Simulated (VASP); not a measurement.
**AlAs: equation of state with PBE**

The system is AlAs.

```xyz
2
Lattice="-0.0434 2.5945 2.7084 2.7007 -0.0829 2.7478 2.5069 2.4401 0.1110" Properties=species:S:1:pos:R:3 pbc="T T T"
Al    2.3381    2.3928    2.5584
As    0.2439    0.0830    0.2252
```

The cell comes from a database or a generator and needn't be the stable form of this composition.

```yaml
Program: VASP 6.6.1
Task: equation of state
Functional: PBE
Potentials_or_basis: VASP PAW PBE potentials, release 64 (Al, As)
Cutoff: 520 eV
k_mesh: 9 × 8 × 9
Occupations: fermi-dirac, width 0.05 eV
Spin: no spin polarisation
```

The equilibrium volume is outside the volumes run.

Energy against volume, from the lowest point:
```tsv
volume (Å³/atom)	energy (meV/atom)
16.824	275.74
17.182	212.78
17.540	157.45
17.898	109.09
18.256	67.08
18.614	30.89
18.972	0.00
```

All runs of the series together: 8.7 min on 1 thread of AMD EPYC 9R14 (Zen 4), with other jobs on the host.
